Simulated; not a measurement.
## Na2CaP2O7: field gradients at two levels of theory

Cell: a computed structure from the Materials Project (it need not be an observed phase), taken as it stands.

```
CELL_PARAMETERS angstrom
5.46675 0.00000 0.00000
0.13758 7.17844 0.00000
0.13617 3.14038 8.35718
ATOMIC_POSITIONS crystal
Na 0.23428 0.86101 0.54892
Na 0.73388 0.21083 0.01862
Na 0.76572 0.13899 0.45108
Na 0.26612 0.78917 0.98138
Ca 0.23141 0.24729 0.72033
Ca 0.76859 0.75271 0.27967
P 0.24759 0.11708 0.17444
P 0.75241 0.88292 0.82556
P 0.29403 0.43142 0.30952
P 0.70597 0.56858 0.69048
O 0.54266 0.99671 0.71719
O 0.72313 0.87270 0.99922
O 0.15957 0.63233 0.24764
O 0.72855 0.64857 0.84242
O 0.00826 0.94802 0.75649
O 0.43099 0.54853 0.66980
O 0.82661 0.72402 0.54513
O 0.56901 0.45147 0.33020
O 0.84044 0.36767 0.75236
O 0.99174 0.05198 0.24351
O 0.27145 0.35143 0.15758
O 0.27687 0.12730 0.00078
O 0.45734 0.00329 0.28281
O 0.17339 0.27598 0.45487
```

Atoms are numbered from 1 in the order listed; like atoms form one site, named after its first atom.

First run. Computed with an electronic-structure code: DFT, PBE, plane waves and PAW, scalar-relativistic, 420 eV cutoff, Γ-centred 4×4×3 k-points, Fermi–Dirac smearing 0.02 eV.

```
site  atom  V_zz (10²¹ V/m²)     η
 Na1     1              0.40  0.35
 Na2     2             -1.18  0.51
  Ca     5              1.16  0.76
  P7     7              5.45  0.11
  P9     9              5.87  0.03
 O11    11              8.56  0.09
 O12    12              8.64  0.13
 O13    13              8.48  0.16
 O14    14             12.02  0.63
 O15    15              8.45  0.01
 O16    16              8.43  0.09
 O17    17              8.50  0.17
```

Second run. The same atoms and settings, except that the functional is r2SCAN and the cutoff is 500 eV.

Problem. What does the second run give?

Solution. 

| site | atom | V_zz | η | change of V_zz |
| --- | --- | --- | --- | --- |
| Na1 | 1 | 0.43 | 0.36 | +0.03 |
| Na2 | 2 | -1.24 | 0.49 | -0.06 |
| Ca | 5 | 1.20 | 0.77 | +0.04 |
| P7 | 7 | 5.75 | 0.10 | +0.30 |
| P9 | 9 | 6.19 | 0.02 | +0.32 |
| O11 | 11 | 8.72 | 0.07 | +0.16 |
| O12 | 12 | 8.75 | 0.13 | +0.11 |
| O13 | 13 | 8.61 | 0.14 | +0.13 |
| O14 | 14 | 12.20 | 0.64 | +0.18 |
| O15 | 15 | 8.62 | 0.01 | +0.17 |
| O16 | 16 | 8.61 | 0.07 | +0.18 |
| O17 | 17 | 8.64 | 0.16 | +0.14 |

The largest change of V_zz is on P9, from 5.87 to 6.19. In per cent, |V_zz| changes by +6 on Na, +3 on Ca, +5 to +6 on P, +1 to +2 on O (all sites that start above 0.5).

For the second run: The largest force is 0.6 eV/Å, so the atoms aren't at the calculated equilibrium and relaxing them would move these values.

Of two timed runs behind this (inputs of 24 atoms), the shorter needed 78 s of wall time and the longer 2.4 min, on one thread of Intel Xeon Platinum 8259CL (Skylake/Cascade Lake). Launch command: `dft run input.yaml --threads 1 --pin off --max-ram 2560MiB --backend cpu --events-out ev --progress --plain --runs-dir out`. The hosts were shared, and the program was a development build.
